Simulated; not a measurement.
# Rb2PdC2: the cell at several levels of theory

The task here is to estimate one member of a computed series from the others.

Code: an electronic-structure code. PAW datasets, plane waves, zero pressure. (Simulation; spin polarisation is off.)

## The cell

It is trigonal, P-3m1 (No. 164); conventional cell a = 5.389 Å, c = 5.272 Å, 26.51 Å³ an atom. Rb has 6 C at 3.16–3.59 Å and 3 Pd at 3.44 Å; Pd has 2 C at 2.00 Å; C has 1 C at 1.26 Å.

Structure file:

```cif
data_structure
_symmetry_space_group_name_H-M 'P-3m1'
_symmetry_Int_Tables_number 164
_cell_length_a 5.3887
_cell_length_b 5.3887
_cell_length_c 5.2719
_cell_angle_alpha 90.000
_cell_angle_beta 90.000
_cell_angle_gamma 120.000
_cell_volume 132.57
loop_
_atom_site_label
_atom_site_type_symbol
_atom_site_symmetry_multiplicity
_atom_site_Wyckoff_symbol
_atom_site_fract_x
_atom_site_fract_y
_atom_site_fract_z
_atom_site_occupancy
Rb1 Rb 2 d 0.33333 0.66667 0.28045 1
Pd1 Pd 1 a 0.00000 0.00000 0.00000 1
C1 C 2 c 0.00000 0.00000 0.61988 1
```

The first run:

Input file input.yaml:

```yaml
crystal:
  lattice:
    - [5.3886753486, 0.0, 0.0]
    - [-2.6943376743, 4.6667297446, 0.0]
    - [0.0, 0.0, 5.27188182]
  atoms:
    - { symbol: Rb, position: [0.33333333, 0.66666667, 0.28045002] }
    - { symbol: Rb, position: [0.66666667, 0.33333333, 0.71954998] }
    - { symbol: Pd, position: [0.0, 0.0, 0.0] }
    - { symbol: C, position: [0.0, 0.0, 0.61987745] }
    - { symbol: C, position: [0.0, 0.0, 0.38012255] }
kpoints:
  mp_grid: { grid: [6, 6, 4] }
hamiltonian:
  xc: pbe
scf:
  occupations: { method: fermi_dirac, width: 0.02 }
relax:
  f_tol: 0.005
  cell: {}
output:
  write_density: true
  write_potential: true
  elf: true
  volumetric_format: npy
```

Launch:

```console
dft run input.yaml --threads 4 --pin off --max-ram 5529MiB --backend cpu --events-out ev --progress --plain --runs-dir out
```

Among the steps run: Relaxing with PBE; Relaxation with r2SCAN; Relaxation with PBEsol; LDA: cell and atoms.

One of the session's tables, all rows but one given; the rest of the session is left out.

```
 level  a (Å)  c (Å)  volume (Å³/atom)
   PBE  5.456  5.295            27.301
r2SCAN  5.382  5.274            26.459
PBEsol      ?      ?                 ?
   LDA  5.202  5.201            24.378
```

Q: Estimate the row for PBEsol from the others.

**Answer.** a (Å): 5.332; c (Å): 5.243; volume (Å³/atom): 25.815. In the column «a (Å)» it lies between LDA (5.202) and r2SCAN (5.382).

What this shows: From the start to the first minimum the volume moved by +3.0 %. The volume runs from LDA (least) to PBE (most), a spread of 12.0 %, or 3.8 % in length if all axes shared it alike.

Wall-clock times with 5 atoms in the input: PBE relaxation, 3.6 s; PBEsol relaxation, 4 s; LDA relaxation, 5 s; r2SCAN relaxation, 8.6 s. They ran on 4 threads of Intel Xeon Platinum 8488C (Sapphire Rapids). This isn't a like-for-like benchmark. The hosts were shared, so the times are rough. The program was a development build.
